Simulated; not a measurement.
## ZrGeSe under pressure: fit and missing row

ZrGeSe, P4/nmm, a = 3.681 Å, c = 8.268 Å. The structure is a COD entry; whether it is the stable form wasn't checked. The program: PBEsol, PAW, 420 eV, Γ-centred 10×10×4 mesh on 6 atoms, Gaussian smearing 0.10 eV; no spin polarisation. Cell and atoms are relaxed at each pressure, and no other structure is tried, so the rows at high pressure may lie past a change of phase.

| V (Å³/atom) | P (GPa) |
| --- | --- |
| 13.126 | 90.01 |
| 14.596 | 50.00 |
| 16.043 | 25.00 |
| ? | 12.03 |
| 18.086 | 3.99 |
| 18.511 | 1.01 |
| 18.668 | 0.00 |
| 18.825 | -0.96 |

Problem. Take V0 = 18.668 Å³/atom, fit the third-order Birch–Murnaghan form to the other rows, and predict the missing volume.

Solution. With the Eulerian strain f = ½[(V0/V)^(2/3) − 1] and y = P/[3f(1 + 2f)^(5/2)], the form is the line y = B0 + 1.5 B0 (B0′ − 4) f. Rows (f, y): 0.13233, 126.1; 0.08913, 124.1; 0.05315, 121.8; 0.01067, 118.2; 0.00282, 117.7; -0.00278, 116.7. Means f = 0.04755, y = 120.77; Σ(Δf)² = 0.01484, ΣΔfΔy = 1.033; the slope is their ratio. y = 117.5 + 69.60 f GPa, so B0 = 117.5 GPa and B0′ = 4 + 2 × (69.60)/(3 × 117.5) = 4.39. P = 12.03 GPa is met at f = 0.02912 (y = 119.53), so V = V0 (1 + 2f)^(−3/2) = 17.148 Å³/atom. The run gave 17.151 Å³/atom, so the fit is 0.003 Å³/atom too low, within the rms miss on the fitted rows (0.007 Å³/atom).

The mesh isn't the same in all rows (10×10×4, 10×10×6, 12×12×6).

Timing: 8 of the runs behind this (inputs of 6 atoms) needed 1.8 to 3.2 min of wall time each (median 2.3 min), on one thread of Arm Neoverse V1 or Arm Neoverse V2. For example: PBEsol cell relaxation, 2.8 min. Launch command: `dft run input.yaml --threads 1 --pin off --max-ram 2560MiB --backend cpu --events-out ev --progress --plain --runs-dir out`. The hosts were shared with other jobs. The program was a development build.
